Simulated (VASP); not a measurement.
A run of VASP 6.6.1:

POSCAR

```
TiPt
1.0
    3.1920000000      0.0000000000      0.0000000000
    0.0000000000      3.1920000000      0.0000000000
    0.0000000000      0.0000000000      3.1920000000
Pt Ti
1 1
Direct
    0.0000000000      0.0000000000      0.0000000000
    0.5000000000      0.5000000000      0.5000000000
```

Contents of INCAR.step1:

```
SYSTEM = TiPt
PREC = Accurate
ENCUT = 520
EDIFF = 1E-6
ISMEAR = -1
SIGMA = 0.05
LREAL = .False.
LASPH = .True.
NELM = 100
ALGO = Normal
ISIF = 2
LWAVE = .False.
LCHARG = .True.
LMAXMIX = 4
GGA = AM
```

File KPOINTS.step1:

```
Automatic mesh
0
Gamma
  8 8 8
  0 0 0
```

File INCAR.step2:

```
SYSTEM = TiPt
PREC = Accurate
ENCUT = 520
EDIFF = 1E-6
ISMEAR = 0
SIGMA = 0.05
LREAL = .False.
LASPH = .True.
NELM = 100
ALGO = Normal
ISIF = 2
LWAVE = .False.
LCHARG = .False.
LMAXMIX = 4
GGA = AM
ICHARG = 11
```

The input KPOINTS.step2:

```
path GXMGRX,MR
10
line-mode
reciprocal
 0.0000000000  0.0000000000  0.0000000000  G
 0.0000000000  0.5000000000  0.0000000000  X

 0.0000000000  0.5000000000  0.0000000000  X
 0.5000000000  0.5000000000  0.0000000000  M

 0.5000000000  0.5000000000  0.0000000000  M
 0.0000000000  0.0000000000  0.0000000000  G

 0.0000000000  0.0000000000  0.0000000000  G
 0.5000000000  0.5000000000  0.5000000000  R

 0.5000000000  0.5000000000  0.5000000000  R
 0.0000000000  0.5000000000  0.0000000000  X

 0.5000000000  0.5000000000  0.0000000000  M
 0.5000000000  0.5000000000  0.5000000000  R
```

Potentials or basis: VASP PAW PBE potentials, release 64 (Pt, Ti_sv).

Command:

```bash
$ cat potpaw_PBE.64/Pt/POTCAR potpaw_PBE.64/Ti_sv/POTCAR > POTCAR
$ cp INCAR.step1 INCAR
$ cp KPOINTS.step1 KPOINTS
$ mpirun -np 1 vasp_std > vasp.out
$ cp INCAR.step2 INCAR
$ cp KPOINTS.step2 KPOINTS
$ mpirun -np 1 vasp_std > vasp.out
```

Hardware: 1 thread of Intel(R) Xeon(R) Platinum 8488C (Sapphire Rapids) (shared host).

Task: Estimate the wall time of this run.

Result: Wall time 17 s on 1 thread of Intel(R) Xeon(R) Platinum 8488C (Sapphire Rapids), on a shared host, peak memory 0.15 GiB. Counts: scf iterations 8, k points 60.
